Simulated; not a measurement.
BaGaGeH:

```
CELL_PARAMETERS angstrom
4.33440 0.00000 0.00000
-2.16720 3.75370 0.00000
0.00000 0.00000 5.18950
ATOMIC_POSITIONS crystal
Ba 0.00000 0.00000 0.00000
Ge 0.33333 0.66667 0.44370
Ga 0.66667 0.33333 0.54320
H 0.66667 0.33333 0.87300
```

Program: an electronic-structure code. Alike in all runs: potentials or basis built-in PAW; no spin polarisation; cell as given; k mesh 7 × 7 × 5. Hardware: 2 threads of Intel(R) Xeon(R) Platinum 8375C CPU @ 2.90GHz (Ice Lake), with other jobs on the host.

Problem. Order these runs on this cell by their wall time, lowest first.
A. task single point; level PBE; cutoff (eV) 420; smearing gaussian 0.05 eV
B. task Born charges and dielectric tensor; level BLYP+D4; cutoff (eV) 420; smearing fixed
C. task density of states; level r2SCAN+rVV10; cutoff (eV) 500; smearing fermi-dirac 0.02 eV

Solution. A (3.6 s), C (17 s), B (100 s).

Caveats: odd divisions of the mesh miss points on the zone boundary, where band edges often lie, so the gap on the mesh can be too wide; spin-orbit coupling is left out, which moves the levels of the heavy elements; the gap is small at this level, which inflates the dielectric constant (some runs).
